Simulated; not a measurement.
Runs of the program on Cl. It takes space group Cmce (No. 64, orthorhombic). The conventional cell has a = 6.290 Å, b = 4.500 Å, c = 8.210 Å, α = 90.00°, β = 90.00°, γ = 90.00°. Around Cl (site symmetry m) lie 1 Cl at 2.02 Å.

| level | gap on the mesh (eV) | pressure (GPa) | relaxed volume (Å³/atom) |
| --- | --- | --- | --- |
| PBEsol+D4 | (a) | 0.0 | (b) |
| PBEsol | 2.02 | 0.0 | 26.84 |
| PBEsol+D3(BJ) | 2.00 | 0.0 | 23.79 |
| PBEsol+D3(BJ)-ATM | 2.00 | 0.0 | 24.08 |

Alike in all rows: task relaxation of cell and atoms; potentials or basis built-in PAW; no spin polarisation; cell relaxed; k mesh 7 × 7 × 4; cutoff (eV) 420; smearing fermi-dirac 0.05 eV.

Q: Estimate the missing entries.

A: (a) 1.99; (b) 24.36.

Caveats: odd divisions of the mesh miss points on the zone boundary, where band edges often lie, so the gap on the mesh can be too wide; the plane-wave basis is chosen anew once the cell has moved, so the energies of steps on either side of that aren't comparable; the PAW data sets come from PBE, with cores solved anew for the run's functional, which leaves a small shift of forces and pressure; the volume moved by over 15 % (some runs).

A k mesh can miss the band edges.

Cost: 4 timed runs behind this (inputs of 4 atoms) needed 26 to 32 s of wall time each, on 2 threads of Intel Xeon Platinum 8259CL (Skylake/Cascade Lake). For example: PBEsol cell relaxation, 26 s; PBEsol+D4 cell relaxation, 28 s; PBEsol+D3(BJ) cell relaxation, 29 s. This isn't a like-for-like benchmark. The hosts were shared, and the program was a development build.
